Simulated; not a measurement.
SnS2: ideal shear of a crystal plane

Method: DFT PBE+D3(BJ), scalar-relativistic, plane waves, PAW. Settings: plane waves to 420 eV, k-mesh 8×8×3 (Γ-centred), Gaussian smearing 0.05 eV. No spin polarisation. Energies are free energies at this smearing, counted from the undisturbed cell; pressure is positive in compression.

Zero of the scan (relaxed at this level; this form isn't the usual structure):

```
CELL_PARAMETERS angstrom
-3.66851 0.00000 0.00000
-1.83425 -3.17702 0.00000
0.00000 0.00000 11.65268
ATOMIC_POSITIONS crystal
Sn 0.33333 0.33333 0.25013
Sn 0.66667 0.66667 0.75013
S 0.66667 0.66667 0.37693
S 0.33333 0.33333 0.87693
S 0.00000 0.00000 0.62309
S 0.00000 0.00000 0.12309
```

The cut lies on the cell's a–b face, a (0 0 1) plane (indices in the standard cell, whose axes needn't be the Cartesian ones shown) of area 11.65 Å², between layers 2.87 Å apart. Vector c is tilted by f times 1·a + 0·b (length 3.669 Å) with the atoms' Cartesian places fixed: one unrelaxed fault a cell. The traction is dγ/du, the slope of γ against the slip u in Å. Some rows repeat others by symmetry and weren't run.

```
     f  γ (mJ/m²) traction (GPa)
0.0000          0             0.0
0.1000         14             0.7
0.2000         53             1.3
0.3000        105             1.5
0.4000        152             1.0
0.5000        171             0.0
0.6000        152            -1.0
0.7000        105            -1.5
0.8000         53            -1.3
0.9000         14            -0.7
```

Read off the first barrier and the stress needed to climb it, and compare with Frenkel's sinusoid.

The first sampled maximum lies at f = 0.500, a slip of 1.83 Å, with γ ≈ 171 mJ/m², which stands in for the unstable fault energy γ_us, and the steepest sampled slope before it is 1.5 GPa. A sinusoid γ = γ_us sin²(πu/λ) with its maximum there has λ = 3.67 Å and a largest slope πγ_us/λ = 1.5 GPa (1 mJ/m² per Å = 0.01 GPa). The stand-in is too high: the stress and forces give a traction of 3.3 GPa across the line at this point, so it is no saddle, and slip that bends off the line crosses lower.

Is there a metastable fault on this line?

Apart from points where γ returns to about zero, no local minimum shows among the samples, so at this sampling the line offers no fault for a dislocation to split on; a fault can still lie off the line.

The cut is rigid; relaxing the faces lowers these energies and usually the stresses.

Cost: 6 runs of about 2.6 core-minutes in all, on Intel Xeon Platinum 8488C (Sapphire Rapids) (shared hosts).